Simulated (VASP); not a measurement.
# CsBr (Pm-3m) in VASP: further runs

The runs below take CsBr through single point, with HSE06.

Everything below comes from runs of VASP 6.6.1. Logs are shortened: lines on timing, memory, paths and dates and some standing lists are left out, and cuts for length are marked.

## (1) The cell of the first run

The structure is cubic, space group Pm-3m (No. 221). Conventional cell: a = 4.326 Å, b = 4.326 Å, c = 4.326 Å, α = 90.00°, β = 90.00°, γ = 90.00°. Within 4.9 Å of Cs (site symmetry m-3m) lie 8 Br at 3.75 Å and 6 Cs at 4.33 Å. Br (site symmetry m-3m) has 8 Cs at 3.75 Å and 6 Br at 4.33 Å within 4.9 Å.

## (2) Single point, HSE06

POSCAR reads:

```
CsBr
1.0
    4.3256222200      0.0000000000      0.0000000000
    0.0000000000      4.3256222200      0.0000000000
    0.0000000000      0.0000000000      4.3256222200
Cs Br
1 1
Direct
    0.0000000000      0.0000000000      0.0000000000
    0.5000000000      0.5000000000      0.5000000000
```

INCAR.step1 reads:

```
SYSTEM = CsBr
  ALGO = Normal
  EDIFF = 1E-5
  ENCUT = 520
  GGA = PE
  ISIF = 2
  ISMEAR = 0
  LASPH = .TRUE.
  LREAL = .FALSE.
  LUSENCCL = .FALSE.
  LWAVE = .TRUE.
  NBANDS = 15
  NELM = 100
  PREC = Accurate
  SIGMA = 0.02
```

INCAR.step2 reads:

```
SYSTEM = CsBr
  ALGO = Normal
  EDIFF = 1E-6
  ENCUT = 520
  GGA = PE
  HFSCREEN = 0.2079
  ISIF = 2
  ISMEAR = 0
  ISTART = 1
  LASPH = .TRUE.
  LCHARG = .TRUE.
  LELF = .TRUE.
  LHFCALC = .TRUE.
  LREAL = .FALSE.
  LUSENCCL = .FALSE.
  LVHAR = .TRUE.
  LWAVE = .FALSE.
  NBANDS = 15
  NELM = 100
  PREC = Accurate
  PRECFOCK = Normal
  SIGMA = 0.02
```

KPOINTS reads:

```
k-points
0
G
  4 4 4
  0 0 0
```

Potentials or basis: VASP PAW PBE potentials, release 64 (Cs_sv, Br).

On the command line:

```
cat potpaw_PBE.64/Cs_sv/POTCAR potpaw_PBE.64/Br/POTCAR > POTCAR
cp INCAR.step1 INCAR
mpirun -np 1 vasp_std > vasp.out
cp INCAR.step2 INCAR
mpirun -np 1 vasp_std > vasp.out
```

OUTCAR:

```text
SYSTEM = CsBr
   EDIFF = 1E-6
   ENCUT = 520
   GGA = PE
   HFSCREEN = 0.2079
   ISIF = 2
   ISMEAR = 0
   ISTART = 1
   LASPH = .TRUE.
   LHFCALC = .TRUE.
   LREAL = .FALSE.
   NELM = 100
   PREC = Accurate
   PRECFOCK = Normal

 ion  position               nearest neighbor table
   1  0.000  0.000  0.000-
   2  0.500  0.500  0.500-

  LATTYP: Found a simple cubic cell.
 ALAT       =     4.3256222200

  Lattice vectors:

 A1 = (   4.3256222200,   0.0000000000,   0.0000000000)
 A2 = (   0.0000000000,   4.3256222200,   0.0000000000)
 A3 = (   0.0000000000,   0.0000000000,   4.3256222200)

Analysis of symmetry for initial positions (statically):
=====================================================================
 Subroutine PRICEL returns:
 Original cell was already a primitive cell.

 Routine SETGRP: Setting up the symmetry group for a
 simple cubic supercell.

 Subroutine GETGRP returns: Found 48 space group operations
 (whereof 48 operations were pure point group operations)
 out of a pool of 48 trial point group operations.

The static configuration has the point symmetry O_h .

Analysis of symmetry for dynamics (positions and initial velocities):
=====================================================================
 Subroutine PRICEL returns:
 Original cell was already a primitive cell.

 Routine SETGRP: Setting up the symmetry group for a
 simple cubic supercell.

 Subroutine GETGRP returns: Found 48 space group operations
 (whereof 48 operations were pure point group operations)
 out of a pool of 48 trial point group operations.

The dynamic configuration has the point symmetry O_h .

 Subroutine INISYM returns: Found 48 space group operations
 (whereof 48 operations are pure point group operations),
 and found     1 'primitive' translations

----------------------------------------------------------------------------------------

                                     Primitive cell

  volume of cell :      80.9368

  direct lattice vectors                    reciprocal lattice vectors
     4.325622220  0.000000000  0.000000000     0.231180614  0.000000000  0.000000000
     0.000000000  4.325622220  0.000000000     0.000000000  0.231180614  0.000000000
     0.000000000  0.000000000  4.325622220     0.000000000  0.000000000  0.231180614

  length of vectors
     4.325622220  4.325622220  4.325622220     0.231180614  0.231180614  0.231180614

  position of ions in fractional coordinates (direct lattice)
     0.000000000  0.000000000  0.000000000
     0.500000000  0.500000000  0.500000000

  ion indices of the primitive-cell ions
   primitive index   ion index
                 1           1
                 2           2

----------------------------------------------------------------------------------------

 KPOINTS: k-points

Automatic generation of k-mesh.
 Grid dimensions read from file:
 generate k-points for:    4    4    4

 Generating k-lattice:

  Cartesian coordinates                     Fractional coordinates (reciprocal lattice)
     0.057795153  0.000000000  0.000000000     0.250000000  0.000000000  0.000000000
     0.000000000  0.057795153  0.000000000     0.000000000  0.250000000  0.000000000
     0.000000000  0.000000000  0.057795153     0.000000000  0.000000000  0.250000000

  Length of vectors
     0.057795153  0.057795153  0.057795153

  Shift w.r.t. Gamma in fractional coordinates (k-lattice)
     0.000000000  0.000000000  0.000000000

 Subroutine IBZKPT returns following result:
 ===========================================

 Found     10 irreducible k-points:

 Following reciprocal coordinates:
            Coordinates               Weight
  0.000000  0.000000  0.000000      1.000000
  0.250000  0.000000  0.000000      6.000000
  0.500000  0.000000  0.000000      3.000000
  0.250000  0.250000  0.000000     12.000000
  0.500000  0.250000  0.000000     12.000000
  0.500000  0.500000  0.000000      3.000000
  0.250000  0.250000  0.250000      8.000000
  0.500000  0.250000  0.250000     12.000000
  0.500000  0.500000  0.250000      6.000000
  0.500000  0.500000  0.500000      1.000000
   k-points           NKPTS =     10   k-points in BZ     NKDIM =     64   number of bands    NBANDS=     15
   number of dos      NEDOS =    301   number of ions     NIONS =      2
   total plane-waves  NPLWV =  32768
   dimension x,y,z NGX =    32 NGY =   32 NGZ =   32
   dimension x,y,z NGXF=    64 NGYF=   64 NGZF=   64
   ions per type =               1   1
   NGX,Y,Z   is equivalent  to a cutoff of  12.30, 12.30, 12.30 a.u.
   NGXF,Y,Z  is equivalent  to a cutoff of  24.60, 24.60, 24.60 a.u.
 SYSTEM =  CsBr
   PREC   = accura    normal or accurate (medium, high low for compatibility)
   ISTART =      1    job   : 0-new  1-cont  2-samecut
   ICHARG =      0    charge: 1-file 2-atom 10-const
   ISPIN  =      1    spin polarized calculation?
   LNONCOLLINEAR =      F non collinear calculations
   LSORBIT =      F    spin-orbit coupling
   LASPH  =      T    aspherical Exc in radial PAW
   ENCUT  =  520.0 eV  38.22 Ry    6.18 a.u.   8.04  8.04  8.04*2*pi/ulx,y,z
   NELM   =    100;   NELMIN=  2; NELMDL=  0     # of ELM steps
   EDIFF  = 0.1E-05   stopping-criterion for ELM
   LREAL  =      F    real-space projection
   EDIFFG = 0.1E-04   stopping-criterion for IOM
   NSW    =      0    number of steps for IOM
   IBRION =     -1    ionic relax: 0-MD 1-quasi-New 2-CG
   NFREE  =      0    steps in history (QN), initial steepest desc. (CG)
   ISIF   =      2    stress and relaxation
   ISYM   =      3    0-nonsym 1-usesym 2-fastsym
   POTIM  = 0.5000    time-step for ionic-motion
   TEBEG  =    0.0;   TEEND  =   0.0 temperature during run
   PSTRESS=    0.0 pullay stress
   NELECT =      16.0000    total number of electrons
   NUPDOWN=      -1.0000    fix difference up-down
   EMIN   =  10.00;   EMAX   =-10.00  energy-range for DOS
   EFERMI =   0.00;   METHOD = LEGACY
   ISMEAR =     0;   SIGMA  =   0.02  broadening in eV -4-tet -1-fermi 0-gaus
   EFERMI_NEDOS =   21; number of points for ismear=-14 and -15
   IALGO  =     38    algorithm
   IMIX   =      1    mixing-type and parameters
     AMIX     =   0.40;   BMIX     =  1.00
     AMIX_MAG =   1.60;   BMIX_MAG =  1.00
  volume/ion in A,a.u.               =      40.47       273.09
  Fermi-wavevector in a.u.,A,eV,Ry     =   0.953673  1.802181 12.374397  0.909493
  Thomas-Fermi vector in A             =   2.082350
   LORBIT       =      0    0 simple, 1 ext, 2 COOP (PROOUT), +10 PAW based schemes
   GGA     = PE    functional components
   LHFCALC =     T    Hartree Fock is set to
   PRECFOCK=normal    Normal, Fast or Accurate (Low or Medium for compatibility)
   ENCUT4O =  -1.0   cutoff for four orbital integrals eV
   NKREDX  =     1    reduce k-point grid by
   NKREDY  =     1    reduce k-point grid by
   NKREDZ  =     1    reduce k-point grid by
   AEXX    =    0.2500 exact exchange contribution
   HFSCREEN=    0.2079 screening length (either q_TF or 0.3 A-1)
   HFSCREENC=   0.2079 screening length for correlation (either q_TF or 0.3 A-1)
   ENCUTFOCK=  -1.0 apply spherical cutoff to Coloumb kernel
   IVDW    =     0    specifies the selected vdW correction
   LEPSILON=     F    determine dielectric tensor
   LRPA    =     F    only Hartree local field effects (RPA)
 non-spin polarized calculation
 Gauss-broadening in eV      SIGMA  =   0.02
  energy-cutoff  :      520.00
  volume of cell :       80.94
 maximum number of plane-waves:      2201
  NGX = 28; NGY = 28; NGZ = 28

 number of electron      16.0000002 magnetization

 Free energy of the ion-electron system (eV)
  ---------------------------------------------------
  ext. energy  EPLUGINS =         0.00000000
  ---------------------------------------------------
  free energy    TOTEN  =        -6.99888288 eV

  energy without entropy =       -6.99888288  energy(sigma->0) =       -6.99888288

 E-fermi :  -1.0969     XC(G=0):  -6.6544

 val. band max:       -1.2745703696   @ k =   0.5000   0.5000   0.0000
 cond. band min:       4.3043691080   @ k =   0.0000   0.0000   0.0000
 fundamental gap:      5.5789394776
 Fermi energy:        -1.0969135648

 k-point     1 :       0.0000    0.0000    0.0000
  band No.  band energies     occupation
      1     -22.4167      2.00000
      2     -14.6479      2.00000
      3      -8.0047      2.00000
      4      -8.0047      2.00000
      5      -8.0047      2.00000
      6      -1.2821      2.00000
      7      -1.2821      2.00000
      8      -1.2821      2.00000
      9       4.3044      0.00000
     10       4.8088      0.00000
     11       4.8088      0.00000
     12       9.1688      0.00000
     13       9.1688      0.00000
     14       9.1688      0.00000
     15      12.1128      0.00000

 k-point     2 :       0.2500    0.0000    0.0000
  band No.  band energies     occupation
      1     -22.3901      2.00000
      2     -14.6525      2.00000
      3      -8.1983      2.00000
      4      -7.9521      2.00000
      5      -7.9521      2.00000
      6      -2.0206      2.00000
      7      -1.3774      2.00000
      8      -1.3774      2.00000
      9       5.2110      0.00000
     10       5.5983      0.00000
     11       6.0676      0.00000
     12       8.9112      0.00000
     13       8.9112      0.00000
     14       9.4857      0.00000
     15       9.8066      0.00000
[... 113 lines left out ...]
      3      -8.4913      2.00000
      4      -8.4913      2.00000
      5      -8.1253      2.00000
      6      -2.1713      2.00000
      7      -2.1713      2.00000
      8      -1.9273      2.00000
      9       6.5815      0.00000
     10       6.7766      0.00000
     11       7.5165      0.00000
     12       7.5165      0.00000
     13      10.2016      0.00000
     14      10.2016      0.00000
     15      11.3684      0.00000

 k-point    10 :       0.5000    0.5000    0.5000
  band No.  band energies     occupation
      1     -22.2745      2.00000
      2     -14.4577      2.00000
      3      -8.3928      2.00000
      4      -8.3928      2.00000
      5      -8.3928      2.00000
      6      -2.4537      2.00000
      7      -2.4537      2.00000
      8      -2.4537      2.00000
      9       8.2752      0.00000
     10       8.2752      0.00000
     11       8.2752      0.00000
     12       9.0080      0.00000
     13       9.0080      0.00000
     14       9.0080      0.00000
     15      11.4773      0.00000

------------------------ aborting loop because EDIFF is reached ----------------------------------------

  FORCE on cell =-STRESS in cart. coord.  units (eV):
  Direction    XX          YY          ZZ          XY          YZ          ZX
  --------------------------------------------------------------------------------------
  -------------------------------------------------------------------------------------
  Total        0.1588348      0.1588348      0.1588348     -0.0000000     -0.0000000      0.0000000
  in kB        3.1442018      3.1442018      3.1442018     -0.0000000     -0.0000000      0.0000000
  external PRESSURE =       3.1442018 kB  Pullay stress =       0.0000000 kB

 VOLUME and BASIS-vectors are now :
 -----------------------------------------------------------------------------
  energy-cutoff  :      520.00
  volume of cell :       80.94
      direct lattice vectors                 reciprocal lattice vectors
     4.325622220  0.000000000  0.000000000     0.231180614  0.000000000  0.000000000
     0.000000000  4.325622220  0.000000000     0.000000000  0.231180614  0.000000000
     0.000000000  0.000000000  4.325622220     0.000000000  0.000000000  0.231180614

 POSITION                                       TOTAL-FORCE (eV/Angst)
 -----------------------------------------------------------------------------------
      0.00000      0.00000      0.00000         0.000000      0.000000      0.000000
      2.16281      2.16281      2.16281         0.000000      0.000000      0.000000
 -----------------------------------------------------------------------------------
    total drift:                               -0.000015     -0.000015     -0.000015

  FREE ENERGIE OF THE ION-ELECTRON SYSTEM (eV)
  ---------------------------------------------------
  free  energy   TOTEN  =        -6.9988828838 eV

  energy  without entropy=       -6.9988828838  energy(sigma->0) =       -6.99888288
```

Wall time 64 s (1 × NVIDIA H100 80GB with 1 thread of AMD EPYC 7R13 (Zen 3), shared host); peak memory 1.2 GiB.

What came out:

```yaml
Free_energy: -6.9989 eV
Pressure: 0.3 GPa
Band_gap_on_the_k_mesh: 5.58 eV (least direct gap 5.59 eV)
```

Levels at points of the mesh, in eV from the valence-band top:
| k point | band 5 | band 6 | band 7 | band 8 | band 9 | band 10 | band 11 | band 12 |
| --- | --- | --- | --- | --- | --- | --- | --- | --- |
| (0.00, 0.00, 0.00) | -6.73 | -0.01 | -0.01 | -0.01 | 5.58 | 6.08 | 6.08 | 10.44 |
| (0.50, 0.00, 0.00) | -6.62 | -1.33 | -0.20 | -0.20 | 7.14 | 8.44 | 8.84 | 9.52 |
| (0.50, 0.50, 0.00) | -6.56 | -0.61 | -0.61 | 0.00 | 6.41 | 6.67 | 8.47 | 8.47 |
| (0.50, 0.50, 0.50) | -7.12 | -1.18 | -1.18 | -1.18 | 9.55 | 9.55 | 9.55 | 10.28 |

Caveat: the PAW data sets were made with another functional, which shifts forces and pressure a little; spin-orbit coupling is left out, which moves the levels of the heavy elements.

(Continued in part 2 of 2.)
